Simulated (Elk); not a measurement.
AgBr:

```xyz
2
Lattice="0.0000 2.8702 2.8702 2.8702 0.0000 2.8702 2.8702 2.8702 0.0000" Properties=species:S:1:pos:R:3 pbc="T T T"
Ag    0.0000    0.0000    0.0000
Br    2.8702    2.8702    2.8702
```

Base run:

```yaml
Program: Elk 11.2.3 (patched build)
Functional: LDA
Potentials_or_basis: APW+lo
rgkmax: 8
k_mesh: 8 × 8 × 8
Occupations: fermi-dirac, width 0.05 eV
Spin: no spin polarisation
```

Its results: band gap on the k mesh 0.38 eV, indirect (least direct gap 2.31 eV).

Question: The run is repeated on the same cell with these changes: functional from LDA to PBEsol. What comes out?

Answer: Band gap on the k mesh 0.50 eV, indirect (least direct gap 2.45 eV).

Of two timed runs behind this (inputs of 2 atoms), the shorter took 6.2 s of wall time and the longer 24 s, on 2 to 4 threads of Arm Neoverse N1 or Intel Xeon 6975P-C (Granite Rapids). The hosts were shared, so the times are rough.
